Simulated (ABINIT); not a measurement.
Crystal: AlAs.

```
As Al
1.0
     0.00000    2.83040    2.83040
     2.83040    0.00000    2.83040
     2.83040    2.83040    0.00000
As Al
1 1
Direct
  0.75000 0.75000 0.75000
  0.00000 0.00000 0.00000
```

Program: ABINIT 10.8.3 (patched build). Alike in all runs: no spin polarisation; cell as given; smearing fermi-dirac 0.05 eV.

Order these runs on this cell by their band gap on the k mesh, lowest first.
A. level r2SCAN; potentials or basis JTH PAW PBE v2.0; k mesh 6 × 6 × 6; cutoff (eV) 653; fine-grid cutoff 1251.72 eV
B. level HLE16; potentials or basis JTH PAW PBE v2.0; k mesh 8 × 8 × 8; cutoff (eV) 544; fine-grid cutoff 1088.46 eV
C. level LDA; potentials or basis JTH PAW LDA v2.0; k mesh 6 × 6 × 6; cutoff (eV) 544; fine-grid cutoff 1088.46 eV

C (1.35 eV), A (1.79 eV), B (2.38 eV).

Caveats: the potentials were made for a functional far from this one (some runs).

A k mesh can miss the band edges.

Runs at the PBE level aren't shown here.

Cost: 3 timed runs behind this (inputs of 2 atoms) needed 9.5 to 62 s of wall time each, on one thread of AMD EPYC 9R45 (Zen 5) or Arm Neoverse V1. The hosts were shared, so the times are rough.
